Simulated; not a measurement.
Input, command and steps of a relaxation.

```yaml
crystal:
  lattice:
    - [4.0392576308, 0.0, 0.0]
    - [-2.0196288154, 3.4548064073, 0.0]
    - [0.0, 0.0, 4.9954666407]
  atoms:
    - { symbol: Co, position: [0.6666666667, 0.3333333333, 0.25] }
    - { symbol: Co, position: [0.0, 0.0, 0.5] }
    - { symbol: Co, position: [0.0, 0.0, 0.0] }
    - { symbol: Co, position: [0.3333333333, 0.6666666667, 0.75] }
    - { symbol: Ge, position: [0.3333333333, 0.6666666667, 0.25] }
    - { symbol: Ge, position: [0.6666666667, 0.3333333333, 0.75] }
basis:
  ecutwfc: 420
kpoints:
  mp_grid: { grid: [12, 12, 8] }
hamiltonian:
  xc: pbe
scf:
  occupations: { method: gaussian, width: 0.1 }
output:
  forces: true
  stress: true
  eigenvalues: true
relax:
  adjacent_minimum: "off"
  f_tol: 0.008
  max_steps: 40
  cell: { stress_tol: 0.015, fix: [a, angles] }
```

```bash
dft run input.yaml --threads 1 --pin off --max-ram 2560MiB --backend cpu --events-out ev --progress --plain --runs-dir out
```

Theory: DFT PBE, scalar-relativistic, plane waves, PAW.

Of 5 frames 4 are shown, positions in Å and forces in eV/Å; the SCF threshold varies from step to step. Steps run on the plane waves of an earlier cell, with a Pulay correction in the pressure. The basis is chosen afresh for the last frame, the zero of the energies, and at times for earlier ones too; energy and pressure step there, also at an unchanged geometry.

```xyz
6
Lattice="4.0393 0.0000 0.0000 -2.0196 3.4548 0.0000 0.0000 0.0000 4.9955" Properties=species:S:1:pos:R:3:forces:R:3 pbc="T T T" step=1 free_energy_over_end_meV_per_atom=0.54 pressure_GPa=-1.10
Co    2.0196    1.1516    1.2489    0.0000    0.0384    0.0000
Co    0.0000    0.0000    2.4977    0.0000    0.0000    0.0000
Co    0.0000    0.0000    0.0000    0.0000    0.0000    0.0000
Co    0.0000    2.3032    3.7466    0.0000   -0.0384    0.0000
Ge    0.0000    2.3032    1.2489    0.0000   -0.1321    0.0000
Ge    2.0196    1.1516    3.7466    0.0000    0.1321    0.0000
6
Lattice="4.0393 0.0013 0.0000 -2.0185 3.4504 0.0000 0.0000 0.0000 4.9980" Properties=species:S:1:pos:R:3:forces:R:3 pbc="T T T" step=2 free_energy_over_end_meV_per_atom=0.28 pressure_GPa=-0.96
Co    2.0202    1.1487    1.2495   -0.0014    0.0117    0.0000
Co    0.0000    0.0000    2.4990    0.0000    0.0000    0.0000
Co    0.0000    0.0000    0.0000    0.0000    0.0000    0.0000
Co    0.0006    2.3030    3.7485    0.0014   -0.0117    0.0000
Ge    0.0006    2.2944    1.2495   -0.0034   -0.0856    0.0000
Ge    2.0202    1.1572    3.7485    0.0034    0.0856    0.0000
6
Lattice="4.0393 0.0057 0.0000 -2.0148 3.4355 0.0000 0.0000 0.0000 5.0043" Properties=species:S:1:pos:R:3:forces:R:3 pbc="T T T" step=3 free_energy_over_end_meV_per_atom=-0.02 pressure_GPa=-0.39
Co    2.0206    1.1365    1.2511   -0.0081   -0.0081    0.0000
Co    0.0000    0.0000    2.5021    0.0000    0.0000    0.0000
Co    0.0000    0.0000    0.0000    0.0000    0.0000    0.0000
Co    0.0039    2.3046    3.7532    0.0081    0.0081    0.0000
Ge    0.0005    2.2689    1.2511   -0.0037    0.0009    0.0000
Ge    2.0240    1.1722    3.7532    0.0037   -0.0009    0.0000
6
Lattice="4.0393 0.0050 0.0000 -2.0153 3.4376 0.0000 0.0000 0.0000 5.0037" Properties=species:S:1:pos:R:3:forces:R:3 pbc="T T T" step=5 free_energy_over_end_meV_per_atom=0.00 pressure_GPa=-0.48
Co    2.0187    1.1358    1.2509   -0.0002   -0.0004    0.0000
Co    0.0000    0.0000    2.5018    0.0000    0.0000    0.0000
Co    0.0000    0.0000    0.0000    0.0000    0.0000    0.0000
Co    0.0052    2.3068    3.7528    0.0002    0.0004    0.0000
Ge   -0.0011    2.2699    1.2509   -0.0003    0.0003    0.0000
Ge    2.0251    1.1727    3.7528    0.0003   -0.0003    0.0000
```

Time: 3.4 min on 1 thread of Intel(R) Xeon(R) 6975P-C (Granite Rapids) (shared host), peak memory 1.2 GiB.

Spin polarisation was left out, and a magnetic state may lie lower.